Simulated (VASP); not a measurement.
# GaSe: core levels with LDA

Crystal: GaSe.

```xyz
8
Lattice="3.7420 0.0000 0.0000 -1.8710 3.2407 0.0000 0.0000 0.0000 15.9190" Properties=species:S:1:pos:R:3 pbc="T T T"
Se    1.8710    1.0802    6.3676
Se    0.0000    2.1604   14.3271
Se    1.8710    1.0802    1.5919
Se    0.0000    2.1604    9.5514
Ga    1.8710    1.0802   13.1013
Ga    0.0000    2.1604    5.1418
Ga    1.8710    1.0802   10.7772
Ga    0.0000    2.1604    2.8177
```

```json
{
  "Program": "VASP 6.6.1",
  "Task": "core levels",
  "Functional": "LDA",
  "Potentials or basis": "VASP PAW LDA potentials, release 64 (Se, Ga_d)",
  "Cutoff": "520 eV",
  "k mesh": "6 × 6 × 2",
  "Occupations": "gaussian, width 0.02 eV",
  "Spin": "no spin polarisation",
  "Further INCAR settings": "ALGO = Fast; EDIFF = 1e-07"
}
```

```json
{"Pressure": "-1.6 GPa", "Largest force": "1.226 eV/Å", "Band gap on the k mesh": "0.99 eV, direct"}
```

Forces on the atoms (eV/Å):
```
Se   0.000  0.000 -0.540
Se   0.000  0.000 -0.540
Se   0.000  0.000  0.540
Se   0.000  0.000  0.540
Ga   0.000  0.000  1.226
Ga   0.000  0.000  1.226
Ga   0.000  0.000 -1.226
Ga   0.000  0.000 -1.226
```

Stress tensor (GPa, compression positive):
```
-2.41  0.00  0.00
 0.00 -2.41  0.00
 0.00  0.00  0.01
```

Levels at points of the mesh, in eV from the valence-band top:
```
           k point  band 34  band 35  band 36  band 37  band 38  band 39  band 40  band 41  band 42  band 43
(0.00, 0.00, 0.00)    -1.05    -1.05    -0.91    -0.91     0.00     0.99     2.07     2.34     2.41     3.91
(0.50, 0.00, 0.00)    -2.41    -2.32    -2.14    -2.09    -1.94     1.08     1.18     1.81     1.96     3.57
(0.00, 0.00, 0.50)    -0.95    -0.95    -0.95    -0.93    -0.93     1.68     1.68     2.37     2.37     3.95
(0.50, 0.00, 0.50)    -2.43    -2.24    -2.24    -2.17    -2.17     1.38     1.38     1.61     1.61     3.53
```

Core levels (eV, on the scale of the bands):
```
atom                                                               levels
1 Se  1s -12430.9, 2s -1591.2, 2p -1401.2, 3s -203.0, 3p -143.4, 3d -44.3
2 Se  1s -12430.9, 2s -1591.2, 2p -1401.2, 3s -203.0, 3p -143.4, 3d -44.3
3 Se  1s -12430.9, 2s -1591.2, 2p -1401.2, 3s -203.0, 3p -143.4, 3d -44.3
4 Se  1s -12430.9, 2s -1591.2, 2p -1401.2, 3s -203.0, 3p -143.4, 3d -44.3
5 Ga             1s -10170.1, 2s -1249.2, 2p -1088.7, 3s -139.3, 3p -90.7
6 Ga             1s -10170.1, 2s -1249.2, 2p -1088.7, 3s -139.3, 3p -90.7
```

It took 2.6 min on 1 thread of Intel(R) Xeon(R) Platinum 8488C (Sapphire Rapids), on a shared host, peak memory 0.27 GiB.

Caveat: forces of over 1 eV/Å show positions far from the minimum, so gaps and moduli don't describe the material at rest. LDA gaps usually lie below the measured ones, often by a third to a half.
